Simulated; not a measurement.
Crystal: TiNi.

```
CELL_PARAMETERS angstrom
2.79989 0.00000 0.00000
-0.00131 4.17109 0.00000
-0.45186 -0.00906 4.64906
ATOMIC_POSITIONS crystal
Ni 0.02096 0.24946 0.17805
Ni 0.97904 0.75054 0.82195
Ti 0.56461 0.74955 0.28832
Ti 0.43539 0.25045 0.71168
```

The cell is a database's computed one.

Below is the output of the program for this cell. Logs are shortened: lines on timing, memory, paths and dates and some standing lists are left out, and cuts for length are marked.

```text
Warning: RAYON_NUM_THREADS=2 ignored (pool sized by the plan → 2); use --threads N
Engine: dft, x86_64-unknown-linux-gnu
Pseudopotentials: kind: paw
Pseudopotential: Ni, paw, valence charge 18, recommended cutoff 420 eV (normal), Ni.paw
Pseudopotential: Ti, paw, valence charge 12, recommended cutoff 420 eV (normal), Ti.paw
Functional definition: PBEsol
  exchange = pbesol_x
  correlation = pbesol_c
Crystal: 4 atoms, lattice volume = 54.294 Å³
Basis set: ecut = 420 eV, 1061 PW (Γ), exchange–correlation on 40×60×64 points (8 copies of the dense FFT grid, shifted against one another)
Bands: 36, of which v1, the nominal top of the filled ones, is band 30 counted from 1 (29 counted from 0)
Symmetry: 2 space group operations
Space group: P-1 (ITA 2), of the structure as read, at distance tolerance 3.8e-5 Å
k-points: 212 of 420
Non-local potential: Ni, projectors of the file, l = 0: 3, l = 1: 2, l = 2: 3, l = 3: 1
Non-local potential: Ti, projectors of the file, l = 0: 3, l = 1: 2, l = 2: 3, l = 3: 1
PAW form: soft (Blöchl's): semilocal exchange-correlation on the pseudo side does not see the compensation charge
PAW frozen core: Ni, regenerated for the run's functional, and the local potential with it (the file was generated under x = pbe(κ = 0.804, μ = 0.2195149727645171), c = pbe(β = 0.06672455060314922))
PAW frozen core: Ti, regenerated for the run's functional, and the local potential with it (the file was generated under x = pbe(κ = 0.804, μ = 0.2195149727645171), c = pbe(β = 0.06672455060314922))
PAW one-centre angular grid: Ni, 590 points (default); XC on 64 Gauss nodes
PAW one-centre angular grid: Ti, 590 points (default); XC on 64 Gauss nodes
Initial density: superposition of atomic densities (neutral atoms: chi_scale 0, normalization atom), corrected by the library's trained network
Initial wavefunctions: pseudopotential atomic-orbital guess
Functional: x = pbesol(κ = 0.804, μ = 0.12345679012345678), c = pbesol(β = 0.046)
SCF iter   1: F=—  HF=-16559.367661 eV  |F-HF|=—  |Δ(HF+E_count)|=         —  Δρ=2.12e-2  dr2=1.40e-1  ethr=1.77e-3  ⟨swp⟩=3.5  Hψ=23116  notcnv=0
preconditioner: auto → Kerker (q_TF=auto, 2.774 Å⁻¹)  [metal: Δε(μ)=0.014 eV  Ē_g=3.709 eV  σ=0.050 eV  W_gap=0.07  n_scr=20 (ndim 8)  ℏωp=26.7 eV  f_vac=0.000  D(μ)=4.08/eV (n_scr^D=46)]
SCF iter   2: F=—  HF=-16559.347122 eV  |F-HF|=—  |Δ(HF+E_count)|=   2.05e-2  Δρ=3.48e-3  dr2=5.02e-3  ethr=2.33e-4  ⟨swp⟩=2.2  Hψ=12931  notcnv=0
SCF iter   3: F=—  HF=-16559.346160 eV  |F-HF|=—  |Δ(HF+E_count)|=   9.62e-4  Δρ=1.51e-3  dr2=1.27e-3  ethr=8.36e-6  ⟨swp⟩=1.7  Hψ=9507  notcnv=0
SCF iter   4: F=—  HF=-16559.345924 eV  |F-HF|=—  |Δ(HF+E_count)|=   2.37e-4  Δρ=3.69e-4  dr2=1.17e-4  ethr=2.12e-6  ⟨swp⟩=2.0  Hψ=10463  notcnv=0
SCF iter   5: F=—  HF=-16559.345910 eV  |F-HF|=—  |Δ(HF+E_count)|=   1.34e-5  Δρ=2.14e-4  dr2=2.39e-5  ethr=1.95e-7  ⟨swp⟩=2.2  Hψ=11917  notcnv=0
SCF iter   6: F=—  HF=-16559.345942 eV  |F-HF|=—  |Δ(HF+E_count)|=   3.15e-5  Δρ=5.44e-5  dr2=1.06e-6  ethr=3.99e-8  ⟨swp⟩=2.0  Hψ=10432  notcnv=0
SCF iter   7: F=-16559.345942 eV  HF=-16559.345942 eV  |F-HF|=2.23e-8  |Δ(HF+E_count)|=   7.36e-8  Δρ=7.53e-6  dr2=3.50e-8  ethr=1.67e-10  ⟨swp⟩=3.5  Hψ=30793  notcnv=0
SCF 1 converged in 7 iterations: F = -16559.345942 eV  dr2 = 3.50e-8
  greatest PAW one-centre occupation: 1.000 electrons in one spin orbital (limit 2), on the Ni atom at site 1 (counted from 0), in its partial waves of l = 1
SCF converged after 7 iterations
Free energy (F): -16559.345942 eV
Harris-Foulkes:  -16559.345942 eV  (|F-HF|=2.23e-8)
Internal energy: -16559.310572 eV  (E = F + TS)
E sigma→0 (E₀):  -16559.328257 eV
Entropy (-TS):   -0.035370 eV (-8.842 meV/atom)
Fermi energy:    15.853241 eV
--- Per-component energies (eV) ---
  E_band       = -918.014056
  E_kinetic    = 1111.606582
  E_local      = -9380.668988  (includes V_loc(G=0)·N_el)
  E_nonlocal   = 1284.286834
  E_hartree    = 3955.722955
  E_xc         = -364.109213
  E_vxc        = -463.988899  (∫ρ·V_xc dr)
  E_paw        = -5230.517640  (= ΣΔE_a)
  E_vpaw       = -1380.692057  (= ΣTr[D̂ρ^β])
  E_aug_tail   = 0.001169  (compensation charges beyond the density's cutoff)
  E_ewald      = -7936.305617
  E_core_change = 0.673346  (= ΣΔE_core)
  E_smearing   = -0.035370  (= −TS)
  E_closure    = -0.000000  (closes the sum)
  Σ components = -16559.345942   (vs F -16559.345942, Δ=0.00e0)
--- Forces (eV/Å), atoms counted from 1 ---
  atom   1  Ni     0.04995040     0.01215081    -0.14460031
  atom   2  Ni    -0.04995040    -0.01215081     0.14460031
  atom   3  Ti     0.05638730     0.00902155    -0.24945501
  atom   4  Ti    -0.05638730    -0.00902155     0.24945501
  max |Σ_I F_I| component: 0.00e0 eV/Å
--- Stress (GPa, compression-positive) ---
       -5.981519       0.011958      -0.312917
        0.011958      -6.513520       0.150631
       -0.312916       0.150631      -6.797344
  P = ⅓ Tr σ = -6.4308 GPa (-64.308 kbar)
--- Band table (eV; the first three rows and the last of 212) ---
  k-point 0: bands = ["-87.3196", "-87.3150", "-47.9200", "-47.8876", "-47.8412", "-47.8259", "-47.7988", "-47.7975", "-40.8982", "-40.8499", "-17.3516", "-17.3240", "-17.1589", "-17.1324", "-16.9739", "-16.9609", "8.1865", "11.6469", "12.1517", "12.2176", "12.2883", "13.5814", "13.7270", "13.8319", "14.1102", "14.2937", "14.3490", "14.4929", "15.2789", "15.9841", "15.9895", "16.1897", "16.8111", "18.2122", "18.2328", "18.3968"]
  k-point 1: bands = ["-87.3195", "-87.3150", "-47.9199", "-47.8877", "-47.8411", "-47.8261", "-47.7988", "-47.7974", "-40.8964", "-40.8512", "-17.3458", "-17.3157", "-17.1649", "-17.1439", "-16.9733", "-16.9616", "8.4046", "11.6039", "12.1206", "12.3144", "12.3234", "13.5910", "13.6036", "13.8965", "14.1005", "14.2058", "14.2359", "14.4122", "15.1650", "15.9396", "15.9897", "16.1572", "16.5399", "18.1568", "18.2567", "18.3757"]
  k-point 2: bands = ["-87.3195", "-87.3151", "-47.9198", "-47.8878", "-47.8409", "-47.8265", "-47.7990", "-47.7974", "-40.8925", "-40.8543", "-17.3330", "-17.2946", "-17.1782", "-17.1715", "-16.9715", "-16.9636", "9.0172", "11.0593", "12.2693", "12.4065", "12.5741", "13.3465", "13.6067", "13.8396", "13.9868", "14.0808", "14.1960", "14.3112", "15.0233", "15.9091", "15.9548", "16.0574", "16.3104", "17.5058", "18.1146", "18.2311"]
  k-point 211: bands = ["-87.3157", "-87.3147", "-47.9072", "-47.9004", "-47.8408", "-47.8407", "-47.8174", "-47.8149", "-40.8139", "-40.8051", "-17.4810", "-17.4706", "-17.2701", "-17.2550", "-17.1143", "-17.0980", "11.9089", "12.1451", "12.4790", "12.5115", "13.1071", "13.1563", "13.4717", "13.5448", "13.7279", "13.9956", "14.9746", "15.1796", "15.3026", "15.4752", "15.6202", "16.0730", "16.7189", "17.1729", "18.3017", "18.6783"]
```

Task: What input gives this log?

Result: Single point with PBEsol, no spin polarisation. The files as run (others can give the same):

input.yaml
```yaml
crystal:
  lattice:
    - [2.799886, 0.0, 0.0]
    - [-0.001309, 4.1710899291, 0.0]
    - [-0.451859, -0.0090649934, 4.6490631623]
  atoms:
    - { symbol: Ni, position: [0.020959, 0.24946, 0.178047] }
    - { symbol: Ni, position: [0.979041, 0.75054, 0.821953] }
    - { symbol: Ti, position: [0.564608, 0.749553, 0.288322] }
    - { symbol: Ti, position: [0.435392, 0.250447, 0.711678] }
hamiltonian:
  xc: pbesol
  pseudopotentials: { kind: paw }
kpoints:
  mp_grid: { grid: [10, 7, 6] }
scf:
  occupations: { method: fermi_dirac, width: 0.05 }
output:
  forces: true
  stress: true
  eigenvalues: true
```

Potentials or basis: built-in PAW.
Command:
```sh
$ dft run input.yaml --threads 2 --pin off --max-ram 5632MiB --backend cpu --events-out ev --progress --plain --runs-dir out
```

Caveat: the PAW data sets come from PBE, with cores solved anew for the run's functional, which leaves a small shift of forces and pressure.

The PBEsol single point behind this (4 atoms in its input) took 4.9 s (wall time) on 2 threads of Intel Xeon 6975P-C (Granite Rapids), with a peak memory of 0.62 GiB. The host was shared with other jobs. The program was a development build.
